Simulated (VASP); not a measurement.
# CuAu3 (Pm-3m) in VASP: a series of runs

The runs below take CuAu3 through equation of state, with PBEsol.

Program: VASP 6.6.1. These are calculated values, not measurements. Logs are shortened: lines on timing, memory, paths and dates and some standing lists are left out, and cuts for length are marked.

**1. The crystal as given**

The structure is cubic, space group Pm-3m (No. 221). The conventional cell has a = 3.974 Å, b = 3.974 Å, c = 3.974 Å, α = 90.00°, β = 90.00°, γ = 90.00°. Au (site symmetry 4/mmm) is surrounded by 8 Au at 2.81 Å and 4 Cu at 2.81 Å. Cu (site symmetry m-3m) is surrounded by 12 Au at 2.81 Å.

**2. Equation of state, PBEsol, 15.07 Å³/atom (a relaxed cell with its volume scaled by 0.96)**

Contents of INCAR:

```
SYSTEM = CuAu3
PREC = Accurate
ENCUT = 520
EDIFF = 1E-6
ISMEAR = -1
SIGMA = 0.05
LREAL = .FALSE.
LASPH = .TRUE.
NELM = 80
ALGO = Normal
ISIF = 2
LWAVE = .FALSE.
LCHARG = .FALSE.
GGA = PS
KPAR = 2
```

Contents of KPOINTS:

```
regular mesh
0
G
  6 6 6
  0 0 0
```

Contents of POSCAR:

```
CuAu3                                   
1.0
    3.9205490986      0.0000000000     -0.0000000000
   -0.0000000000      3.9205490986      0.0000000000
    0.0000000000      0.0000000000      3.9205490986
  Au              Cu            
     3     1
Direct
     0.5000000000000000    0.5000000000000000    0.0000000000000000
     0.5000000000000000    0.0000000000000000    0.5000000000000000
     0.0000000000000000    0.5000000000000000    0.5000000000000000
     0.0000000000000000    0.0000000000000000    0.0000000000000000
```

Potentials or basis: VASP PAW PBE potentials, release 64 (Au, Cu).

The run is started by

```sh
cat potpaw_PBE.64/Au/POTCAR potpaw_PBE.64/Cu/POTCAR > POTCAR
mpirun -np 2 vasp_std > vasp.out
```

OUTCAR:

```text
SYSTEM = CuAu3
   PREC = Accurate
   ENCUT = 520
   EDIFF = 1E-6
   ISMEAR = -1
   LREAL = .FALSE.
   LASPH = .TRUE.
   NELM = 80
   ISIF = 2
   GGA = PS

 ion  position               nearest neighbor table
   1  0.500  0.500  0.000-   2 2.77   3 2.77   4 2.77   2 2.77   3 2.77   2 2.77   4 2.77   2 2.77
                             3 2.77   4 2.77   3 2.77   4 2.77
   2  0.500  0.000  0.500-   1 2.77   3 2.77   4 2.77   1 2.77   4 2.77   1 2.77   3 2.77   1 2.77
                             3 2.77   4 2.77   4 2.77   3 2.77
   3  0.000  0.500  0.500-   1 2.77   2 2.77   4 2.77   1 2.77   4 2.77   2 2.77   4 2.77   4 2.77
                             1 2.77   2 2.77   1 2.77   2 2.77
   4  0.000  0.000  0.000-   1 2.77   2 2.77   3 2.77   2 2.77   3 2.77   1 2.77   3 2.77   3 2.77
                             1 2.77   2 2.77   2 2.77   1 2.77

  LATTYP: Found a simple cubic cell.
 ALAT       =     3.9205490986

  Lattice vectors:

 A1 = (   3.9205490986,   0.0000000000,   0.0000000000)
 A2 = (   0.0000000000,   3.9205490986,   0.0000000000)
 A3 = (   0.0000000000,   0.0000000000,   3.9205490986)

Analysis of symmetry for initial positions (statically):
=====================================================================
 Subroutine PRICEL returns:
 Original cell was already a primitive cell.

 Routine SETGRP: Setting up the symmetry group for a
 simple cubic supercell.

 Subroutine GETGRP returns: Found 48 space group operations
 (whereof 48 operations were pure point group operations)
 out of a pool of 48 trial point group operations.

The static configuration has the point symmetry O_h .

Analysis of symmetry for dynamics (positions and initial velocities):
=====================================================================
 Subroutine PRICEL returns:
 Original cell was already a primitive cell.

 Routine SETGRP: Setting up the symmetry group for a
 simple cubic supercell.

 Subroutine GETGRP returns: Found 48 space group operations
 (whereof 48 operations were pure point group operations)
 out of a pool of 48 trial point group operations.

The dynamic configuration has the point symmetry O_h .

 Subroutine INISYM returns: Found 48 space group operations
 (whereof 48 operations are pure point group operations),
 and found     1 'primitive' translations

----------------------------------------------------------------------------------------

                                     Primitive cell

  volume of cell :      60.2616

  direct lattice vectors                    reciprocal lattice vectors
     3.920549099  0.000000000  0.000000000     0.255066312  0.000000000  0.000000000
     0.000000000  3.920549099  0.000000000     0.000000000  0.255066312  0.000000000
     0.000000000  0.000000000  3.920549099     0.000000000  0.000000000  0.255066312

  length of vectors
     3.920549099  3.920549099  3.920549099     0.255066312  0.255066312  0.255066312

  position of ions in fractional coordinates (direct lattice)
     0.500000000  0.500000000  0.000000000
     0.500000000  0.000000000  0.500000000
     0.000000000  0.500000000  0.500000000
     0.000000000  0.000000000  0.000000000

  ion indices of the primitive-cell ions
   primitive index   ion index
                 1           1
                 2           2
                 3           3
                 4           4

----------------------------------------------------------------------------------------

 KPOINTS: regular mesh

Automatic generation of k-mesh.
 Grid dimensions read from file:
 generate k-points for:    6    6    6

 Generating k-lattice:

  Cartesian coordinates                     Fractional coordinates (reciprocal lattice)
     0.042511052  0.000000000  0.000000000     0.166666667  0.000000000  0.000000000
     0.000000000  0.042511052  0.000000000     0.000000000  0.166666667  0.000000000
     0.000000000  0.000000000  0.042511052     0.000000000  0.000000000  0.166666667

  Length of vectors
     0.042511052  0.042511052  0.042511052

  Shift w.r.t. Gamma in fractional coordinates (k-lattice)
     0.000000000  0.000000000  0.000000000

 Subroutine IBZKPT returns following result:
 ===========================================

 Found     20 irreducible k-points:

 Following reciprocal coordinates:
            Coordinates               Weight
  0.000000  0.000000  0.000000      1.000000
  0.166667  0.000000  0.000000      6.000000
  0.333333  0.000000  0.000000      6.000000
  0.500000  0.000000  0.000000      3.000000
  0.166667  0.166667  0.000000     12.000000
  0.333333  0.166667  0.000000     24.000000
[... 12 lines left out ...]
  0.500000  0.500000  0.333333      6.000000
  0.500000  0.500000  0.500000      1.000000
   k-points           NKPTS =     20   k-points in BZ     NKDIM =     20   number of bands    NBANDS=     26
   number of dos      NEDOS =    301   number of ions     NIONS =      4
   total plane-waves  NPLWV =  27000
   dimension x,y,z NGX =    30 NGY =   30 NGZ =   30
   dimension x,y,z NGXF=    60 NGYF=   60 NGZF=   60
   ions per type =               3   1
   NGX,Y,Z   is equivalent  to a cutoff of  12.72, 12.72, 12.72 a.u.
   NGXF,Y,Z  is equivalent  to a cutoff of  25.44, 25.44, 25.44 a.u.
 SYSTEM =  CuAu3
   PREC   = accura    normal or accurate (medium, high low for compatibility)
   ISTART =      0    job   : 0-new  1-cont  2-samecut
   ICHARG =      2    charge: 1-file 2-atom 10-const
   ISPIN  =      1    spin polarized calculation?
   LNONCOLLINEAR =      F non collinear calculations
   LSORBIT =      F    spin-orbit coupling
   LASPH  =      T    aspherical Exc in radial PAW
   ENCUT  =  520.0 eV  38.22 Ry    6.18 a.u.   7.29  7.29  7.29*2*pi/ulx,y,z
   NELM   =     80;   NELMIN=  2; NELMDL= -5     # of ELM steps
   EDIFF  = 0.1E-05   stopping-criterion for ELM
   LREAL  =      F    real-space projection
[... 7 lines left out ...]
   TEBEG  =    0.0;   TEEND  =   0.0 temperature during run
   PSTRESS=    0.0 pullay stress
   NELECT =      44.0000    total number of electrons
   NUPDOWN=      -1.0000    fix difference up-down
   EMIN   =  10.00;   EMAX   =-10.00  energy-range for DOS
   EFERMI =   0.00;   METHOD = LEGACY
   ISMEAR =    -1;   SIGMA  =   0.05  broadening in eV -4-tet -1-fermi 0-gaus
   EFERMI_NEDOS =   21; number of points for ismear=-14 and -15
   IALGO  =     38    algorithm
   IMIX   =      4    mixing-type and parameters
     AMIX     =   0.40;   BMIX     =  1.00
     AMIX_MAG =   1.60;   BMIX_MAG =  1.00
  volume/ion in A,a.u.               =      15.07       101.67
  Fermi-wavevector in a.u.,A,eV,Ry     =   1.474163  2.785764 29.567588  2.173156
  Thomas-Fermi vector in A             =   2.588968
   LORBIT       =      0    0 simple, 1 ext, 2 COOP (PROOUT), +10 PAW based schemes
   GGA     = PS    functional components
   LHFCALC =     F    Hartree Fock is set to
   AEXX    =    0.0000 exact exchange contribution
   IVDW    =     0    specifies the selected vdW correction
   LEPSILON=     F    determine dielectric tensor
   LRPA    =     F    only Hartree local field effects (RPA)
 non-spin polarized calculation
  energy-cutoff  :      520.00
  volume of cell :       60.26
 maximum number of plane-waves:      1647
 NGX is ok and might be reduce to    30
   NGX = 15   NGY = 15   NGZ = 15

 number of electron      44.0000024 magnetization

 Free energy of the ion-electron system (eV)
  ---------------------------------------------------
  ext. energy  EPLUGINS =         0.00000000
  ---------------------------------------------------
  free energy    TOTEN  =       -16.12277911 eV

  energy without entropy =      -16.11446052  energy(sigma->0) =      -16.11861982

 E-fermi :   9.8099     XC(G=0): -13.1391

 val. band max:        9.7725646138   @ k =   0.5000   0.5000   0.0000
 cond. band min:       9.9262636346   @ k =   0.3333   0.3333   0.0000
 fundamental gap:      0.1536990208
 Fermi energy:         9.8098538829

 k-point     1 :       0.0000    0.0000    0.0000
  band No.  band energies     occupation
      1      -0.7022      2.00000
      2       1.7898      2.00000
      3       2.6840      2.00000
      4       2.6840      2.00000
      5       2.6840      2.00000
      6       2.8107      2.00000
[... 18 lines left out ...]
     25      16.0804      0.00000
     26      16.0804      0.00000

 k-point     2 :       0.1667    0.0000    0.0000
  band No.  band energies     occupation
      1      -0.3631      2.00000
      2       1.9964      2.00000
      3       2.7775      2.00000
      4       2.8631      2.00000
      5       2.8682      2.00000
      6       2.8682      2.00000
[... 18 lines left out ...]
     25      15.9898      0.00000
     26      16.1265      0.00000

 k-point     3 :       0.3333    0.0000    0.0000
  band No.  band energies     occupation
      1       0.5680      2.00000
      2       2.4762      2.00000
      3       2.9052      2.00000
      4       3.0014      2.00000
      5       3.3991      2.00000
      6       3.3991      2.00000
[... 18 lines left out ...]
     25      15.4854      0.00000
     26      15.7906      0.00000

 k-point     4 :       0.5000    0.0000    0.0000
  band No.  band energies     occupation
      1       1.4304      2.00000
      2       2.4854      2.00000
      3       2.9576      2.00000
      4       3.1438      2.00000
      5       3.9876      2.00000
      6       3.9876      2.00000
[... 18 lines left out ...]
     25      15.8207      0.00000
     26      15.8208      0.00000
[... 380 lines left out ...]
      1       2.1323      2.00000
      2       2.3720      2.00000
      3       2.4903      2.00000
      4       2.7654      2.00000
      5       4.2899      2.00000
      6       4.4346      2.00000
[... 18 lines left out ...]
     25      13.0052      0.00000
     26      13.4902      0.00000

 k-point    19 :       0.5000    0.5000    0.3333
  band No.  band energies     occupation
      1       2.2728      2.00000
      2       2.2728      2.00000
      3       2.2812      2.00000
      4       2.3329      2.00000
      5       4.4694      2.00000
      6       4.4694      2.00000
[... 18 lines left out ...]
     25      13.8816      0.00000
     26      13.8820      0.00000

 k-point    20 :       0.5000    0.5000    0.5000
  band No.  band energies     occupation
      1       2.0805      2.00000
      2       2.1218      2.00000
      3       2.1218      2.00000
      4       2.1218      2.00000
      5       4.5008      2.00000
      6       4.5008      2.00000
[... 18 lines left out ...]
     25      13.0140      0.00000
     26      13.0140      0.00000

------------------------ aborting loop because EDIFF is reached ----------------------------------------

  FORCE on cell =-STRESS in cart. coord.  units (eV):
  Direction    XX          YY          ZZ          XY          YZ          ZX
  --------------------------------------------------------------------------------------
  -------------------------------------------------------------------------------------
  Total        2.9377268      2.9377268      2.9377268      0.0000000      0.0000000     -0.0000000
  in kB       78.1054421     78.1054421     78.1054421      0.0000000      0.0000000     -0.0000000
  external PRESSURE =      78.1054421 kB  Pullay stress =       0.0000000 kB

 VOLUME and BASIS-vectors are now :
 -----------------------------------------------------------------------------
  energy-cutoff  :      520.00
  volume of cell :       60.26
      direct lattice vectors                 reciprocal lattice vectors
     3.920549099  0.000000000  0.000000000     0.255066312  0.000000000  0.000000000
     0.000000000  3.920549099  0.000000000     0.000000000  0.255066312  0.000000000
     0.000000000  0.000000000  3.920549099     0.000000000  0.000000000  0.255066312

 POSITION                                       TOTAL-FORCE (eV/Angst)
 -----------------------------------------------------------------------------------
      1.96027      1.96027      0.00000         0.000000      0.000000      0.000000
      1.96027      0.00000      1.96027         0.000000      0.000000      0.000000
      0.00000      1.96027      1.96027         0.000000      0.000000      0.000000
      0.00000      0.00000      0.00000         0.000000      0.000000      0.000000
 -----------------------------------------------------------------------------------
    total drift:                                0.000000      0.000000     -0.000000

  FREE ENERGIE OF THE ION-ELECTRON SYSTEM (eV)
  ---------------------------------------------------
  free  energy   TOTEN  =       -16.1227791115 eV

  energy  without entropy=      -16.1144605208  energy(sigma->0) =      -16.11861982
```

It took 13 s on 2 MPI ranks of Intel Xeon Platinum 8375C at 2.90GHz (Ice Lake), shared host; peak memory 0.17 GiB.

Results:

| Item | Value |
| --- | --- |
| Free energy | -16.1228 eV |
| Pressure | 7.8 GPa |
| Band gap on the k mesh | none (metal or under the smearing width) |

Caveat: the PAW data sets were made with another functional, which shifts forces and pressure a little.

**3. Equation of state, PBEsol, 15.38 Å³/atom (a relaxed cell with its volume scaled by 0.98)**

INCAR is that of step 2.

KPOINTS is that of step 2.

POSCAR, as its differences from that of step 2:

```diff
@@ -2,5 +2,5 @@
 1.0
-    3.9205490986      0.0000000000     -0.0000000000
-   -0.0000000000      3.9205490986      0.0000000000
-    0.0000000000      0.0000000000      3.9205490986
+    3.9475882227      0.0000000000     -0.0000000000
+   -0.0000000000      3.9475882227      0.0000000000
+    0.0000000000      0.0000000000      3.9475882227
   Au              Cu
```

Potentials or basis: VASP PAW PBE potentials, release 64 (Au, Cu).

The run is started by

```sh
cat potpaw_PBE.64/Au/POTCAR potpaw_PBE.64/Cu/POTCAR > POTCAR
mpirun -np 2 vasp_std > vasp.out
```

Run time: 12 s. Hardware: 2 MPI ranks of Intel Xeon Platinum 8375C at 2.90GHz (Ice Lake), shared host; peak memory 0.17 GiB.

It converged, with:

* Free energy: -16.1685 eV
* Pressure: 3.6 GPa
* Band gap on the k mesh: none (metal or under the smearing width)

Caveat: the PAW data sets were made with another functional, which shifts forces and pressure a little.

**4. Equation of state, PBEsol, 15.69 Å³/atom**

INCAR is that of step 3.

KPOINTS is that of step 3.

POSCAR, as its differences from that of step 3:

```diff
@@ -2,5 +2,5 @@
 1.0
-    3.9475882227      0.0000000000     -0.0000000000
-   -0.0000000000      3.9475882227      0.0000000000
-    0.0000000000      0.0000000000      3.9475882227
+    3.9742619252      0.0000000000     -0.0000000000
+   -0.0000000000      3.9742619252      0.0000000000
+    0.0000000000      0.0000000000      3.9742619252
   Au              Cu
```

The run is started by

```sh
cat potpaw_PBE.64/Au/POTCAR potpaw_PBE.64/Cu/POTCAR > POTCAR
mpirun -np 2 vasp_std > vasp.out
```

It took 12 s on 2 MPI ranks of Intel Xeon Platinum 8375C at 2.90GHz (Ice Lake), shared host; peak memory 0.17 GiB.

It converged, with:

```
Free energy            : -16.1830 eV
Pressure               : -0.1 GPa
Band gap on the k mesh : none (metal or under the smearing width)
```

Caveat: the PAW data sets were made with another functional, which shifts forces and pressure a little.

**5. Equation of state, PBEsol, 16.01 Å³/atom (a relaxed cell with its volume scaled by 1.02)**

INCAR is that of step 4.

KPOINTS is that of step 4.

POSCAR, as its differences from that of step 4:

```diff
@@ -2,5 +2,5 @@
 1.0
-    3.9742619252      0.0000000000     -0.0000000000
-   -0.0000000000      3.9742619252      0.0000000000
-    0.0000000000      0.0000000000      3.9742619252
+    4.0005823076      0.0000000000     -0.0000000000
+   -0.0000000000      4.0005823076      0.0000000000
+    0.0000000000      0.0000000000      4.0005823076
   Au              Cu
```

The run is started by

```sh
cat potpaw_PBE.64/Au/POTCAR potpaw_PBE.64/Cu/POTCAR > POTCAR
mpirun -np 2 vasp_std > vasp.out
```

Run time: 13 s. Hardware: 2 MPI ranks of Intel Xeon Platinum 8375C at 2.90GHz (Ice Lake), shared host; peak memory 0.18 GiB.

Results (log left out):

```yaml
Free_energy: -16.1702 eV
Pressure: -3.4 GPa
Band_gap_on_the_k_mesh: none (metal or under the smearing width)
```

Caveat: the PAW data sets were made with another functional, which shifts forces and pressure a little.

**6. Equation of state, PBEsol, 16.32 Å³/atom (a relaxed cell with its volume scaled by 1.04)**

INCAR is that of step 5.

KPOINTS is that of step 5.

POSCAR, as its differences from that of step 5:

```diff
@@ -2,5 +2,5 @@
 1.0
-    4.0005823076      0.0000000000     -0.0000000000
-   -0.0000000000      4.0005823076      0.0000000000
-    0.0000000000      0.0000000000      4.0005823076
+    4.0265608427      0.0000000000     -0.0000000000
+   -0.0000000000      4.0265608427      0.0000000000
+    0.0000000000      0.0000000000      4.0265608427
   Au              Cu
```

Potentials or basis: VASP PAW PBE potentials, release 64 (Au, Cu).

The run is started by

```sh
cat potpaw_PBE.64/Au/POTCAR potpaw_PBE.64/Cu/POTCAR > POTCAR
mpirun -np 2 vasp_std > vasp.out
```

Run time: 12 s. Hardware: 2 MPI ranks of Intel Xeon Platinum 8375C at 2.90GHz (Ice Lake), shared host; peak memory 0.18 GiB.

It converged, with:

* Free energy: -16.1335 eV
* Pressure: -6.2 GPa
* Band gap on the k mesh: none (metal or under the smearing width)

Caveat: the PAW data sets were made with another functional, which shifts forces and pressure a little.

**7. Equation of state, PBEsol**

This step only gathers the single runs of the series.

Results:

| Quantity | Value |
| --- | --- |
| Equilibrium volume | 15.70 Å³/atom |
| Bulk modulus | 174 GPa |
| Pressure derivative of the bulk modulus | 5.7 (rough: it moves with the points fitted) |

Energy against volume, from the lowest point:
```csv
volume (Å³/atom),energy (meV/atom)
15.065,15.05
15.379,3.62
15.693,0.00
16.007,3.19
16.321,12.36
```

Caveat: the PAW data sets were made with another functional, which shifts forces and pressure a little. Spin-orbit coupling is left out, which matters for the levels of Au.

**8. For comparison**

An earlier run on the cell as given: functional PBE; potentials or basis VASP PAW PBE potentials, release 64 (Au, Cu); cutoff 520 eV; k mesh 7 × 7 × 7; occupations fermi-dirac, width 0.05 eV; no spin polarisation.

- Pressure: 7.6 GPa
- Band gap on the k mesh: none (metal or under the smearing width)
